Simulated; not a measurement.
# Hf3Ge: the effect of target pressure

Hf3Ge:

```
Hf Ge
1.0
    -2.09397    2.09397    4.63807
     2.09397   -2.09397    4.63807
     2.09397    2.09397   -4.63807
Hf Ge
3 1
Direct
  0.50000 0.50000 0.00000
  0.25000 0.75000 0.50000
  0.75000 0.25000 0.50000
  0.00000 0.00000 0.00000
```

The cell comes from a database or a generator and needn't be the stable form of this composition.

Alike in all runs:

| Quantity | Value |
| --- | --- |
| Program | unnamed code |
| Task | relaxation of cell and atoms |
| Functional | PBEsol |
| Potentials or basis | built-in PAW |
| Cutoff | 420 eV (not typed: the program's choice for these potentials) |
| k mesh | 9 × 9 × 9 |
| Occupations | fermi-dirac, width 0.05 eV |
| Spin | no spin polarisation |

Each run relaxes the cell or the atoms first.

| target pressure | relaxed volume (Å³/atom) |
| --- | --- |
| 0 GPa | 19.52 |
| 2 GPa | 19.21 |
| 5 GPa | 18.79 |
| 10 GPa | 18.17 |
| 20 GPa | ? |
| 30 GPa | 16.34 |

Task: What does the run with target pressure 20 GPa give?

Result: Relaxed volume 17.15 Å³/atom.

Worked out: In Murnaghan's law V^(-B') rises as a straight line in P. The other rows fit best with B' = 3.4, V0 = 19.52 Å³/atom and B0 = 123 GPa, which gives 17.15 Å³/atom at 20 GPa, against the run's 17.15.

Caveats: the plane-wave basis is chosen anew once the cell has moved, so the energies of steps on either side of that aren't comparable; the PAW data sets come from PBE, with cores solved anew for the run's functional, which leaves a small shift of forces and pressure; the volume moved by over 15 % (some runs).

Timing: 6 timed runs behind this (PBEsol cell relaxation; inputs of 4 atoms) needed 65 to 72 s of wall time each (median 69 s), on 2 threads of Arm Neoverse V2. Launch command: `dft run input.yaml --threads 2 --pin off --max-ram 5632MiB --backend cpu --events-out ev --progress --plain --runs-dir out`. The hosts were shared, and the program was a development build.
